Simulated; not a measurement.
A plane-wave DFT run (scalar-relativistic PAW potentials unless the input names others): input and command.

```yaml
crystal:
  lattice:
    - [4.284748488, -2.4737402727, 4.61894e-05]
    - [4.284748488, 2.4737402727, 4.61894e-05]
    - [5.86619e-05, 0.0, 5.4404978745]
  atoms:
    - { symbol: Si, position: [0.4701833908, 0.0001134203, 0.1666673848] }
    - { symbol: Si, position: [0.5296136275, 0.4703863725, 0.5] }
    - { symbol: Si, position: [0.9998865797, 0.5298166092, 0.8333326152] }
    - { symbol: O, position: [0.2669304927, 0.5875811843, 0.7145415107] }
    - { symbol: O, position: [0.8544249406, 0.4125986452, 0.6187957064] }
    - { symbol: O, position: [0.5874013548, 0.1455750594, 0.3812042936] }
    - { symbol: O, position: [0.1453525262, 0.267161728, 0.0478989161] }
    - { symbol: O, position: [0.4124188157, 0.7330695073, 0.2854584893] }
    - { symbol: O, position: [0.732838272, 0.8546474738, 0.9521010839] }
basis:
  ecutwfc: "30 meV"
kpoints:
  mp_grid: { grid: [6, 6, 4] }
hamiltonian:
  xc: pbesol
scf:
  occupations: { method: gaussian, width: 0.05 }
  max_iter: 60
output:
  forces: true
  eigenvalues: true
  stress: true
```

```bash
dft run input.yaml --threads 2 --pin off --max-ram 5120MiB --backend cpu --events-out ev --progress --plain --runs-dir out
```

Task: What is wrong with this input?

Result: The program refuses it, because of a cutoff in the wrong unit (basis.ecutwfc: 420 → "30 meV"). With the sound run's settings it is accepted.

Abridged log:
```
Error: inconsistent input (basis.ecutwfc, kpoints): the smallest per-k basis holds n_pw = 0 plane waves (k-point 1, counted from 0 among those solved) but the deck needs at least 25 band(s) per channel, and no run solves more bands than the smallest per-k basis has plane waves; raise basis.ecutwfc until the smallest per-k basis, which caps the automatic band count, holds at least 25 plane waves
```